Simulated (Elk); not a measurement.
**Compton profiles of YN (Fm-3m)**

```
CELL_PARAMETERS angstrom
0.00000 2.43850 2.43850
2.43850 0.00000 2.43850
2.43850 2.43850 0.00000
ATOMIC_POSITIONS crystal
Y 0.00000 0.00000 0.00000
N 0.50000 0.50000 0.50000
```

Unless marked otherwise, the numbers come from LDA, all-electron APW+lo in Elk 11.2.3 with local patches, scalar-relativistic. k mesh 10×10×10, Fermi-Dirac smearing of 0.027 eV, RKmax 7.5. Cell and positions are as listed in the database, not relaxed.

The momentum density of the 16 electrons in bands (cores left out) is summed up to 8 bohr⁻¹ and integrated over planes: J(p) = ∬ ρ(p) d²p⊥, in electrons a cell per bohr⁻¹, impulse approximation, no correlation correction.

**Question.** What are the directional profiles (Cartesian directions)?

**Answer.** 

| p (bohr⁻¹) | J[100] | J[110] | J[111] |
| --- | --- | --- | --- |
| 0.00 | 7.227 | 7.025 | 6.985 |
| 0.25 | 7.028 | 6.922 | 6.872 |
| 0.50 | 6.345 | 6.245 | 6.345 |
| 0.75 | 4.648 | 5.063 | 5.107 |
| 1.00 | 3.349 | 3.496 | 3.440 |
| 1.25 | 2.434 | 2.082 | 2.053 |
| 1.50 | 1.195 | 1.202 | 1.231 |
| 1.75 | 0.674 | 0.727 | 0.749 |
| 2.00 | 0.439 | 0.493 | 0.475 |
| 2.25 | 0.322 | 0.324 | 0.322 |
| 2.50 | 0.260 | 0.231 | 0.235 |
| 2.75 | 0.197 | 0.188 | 0.185 |
| 3.00 | 0.152 | 0.159 | 0.156 |
| 3.25 | 0.138 | 0.135 | 0.136 |
| 3.50 | 0.127 | 0.118 | 0.119 |
| 3.75 | 0.104 | 0.105 | 0.105 |
| 4.00 | 0.086 | 0.092 | 0.091 |

**Question.** How many electrons have |p| along the first direction under 4 bohr⁻¹, and how large is the anisotropy?

**Answer.** Twice the area under J[100] is 15.53 (the cutoff trims the planes, and the coarse grid in p adds an error of a per cent or so) of 16; the rest lies at higher momentum, in the tails that orthogonality to the cores and any tightly bound shells give, or beyond the cutoff. Against J[100], the largest difference is J[111] − J[100] near p = 0.75, 0.459, or 6.4 % of J(0).

Limits of these numbers: this read-out of Elk was held against a second program or published values on a few crystals only.

Cost: the Elk run behind this (2 atoms in its input, one SCF iteration) needed 57 s of wall time on one thread of Arm Neoverse V1. Command: `OMP_NUM_THREADS=1 elk`. The host was shared, so the time is rough.
